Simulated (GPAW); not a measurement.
Crystal: TiC.

```
CELL_PARAMETERS angstrom
0.00000 2.16572 2.16572
2.16572 0.00000 2.16572
2.16572 2.16572 0.00000
ATOMIC_POSITIONS crystal
Ti 0.00000 0.00000 0.00000
C 0.50000 0.50000 0.50000
```

The cell is a database's computed one.

```yaml
Program: GPAW 26.7.0
Task: relaxation of cell and atoms
Functional: PBEsol
Potentials_or_basis: PAW data sets generated in the run's folder for this functional
Cutoff: 800 eV
Basis: pw
k_mesh: 11 × 11 × 11
Occupations: fermi-dirac, width 0.05 eV
Spin: no spin polarisation
```

At the start: pressure -5.9 GPa; volume 10.16 Å³/atom.

**Question.** Where does the relaxation end?

**Answer.** Over 3 steps the energy falls by 3.4 meV/atom and the volume is 9.93 Å³/atom (-2.3 %); space group Fm-3m (No. 225, to 0.05 Å).

The path:
```csv
step,energy change (eV),largest force (eV/Å),pressure (GPa),volume (Å³)
1,0.0000,0.0000,-5.85,20.32
2,-0.0043,0.0000,-3.87,20.16
3,-0.0069,0.0000,0.09,19.85
```

Final structure:
```
Ti C
1.0
     0.00000    2.14910    2.14910
     2.14910    0.00000    2.14910
     2.14910    2.14910    0.00000
Ti C
1 1
Direct
  0.00000 0.00000 0.00000
  0.50000 0.50000 0.50000
```

Caveat: the real-space grid changes only in steps as the cell moves.

Time and hardware: the PBEsol cell relaxation behind this (2 atoms in its input) took 53 s of wall time on one thread of Intel Xeon Platinum 8488C (Sapphire Rapids). The host was shared, so the time is rough.
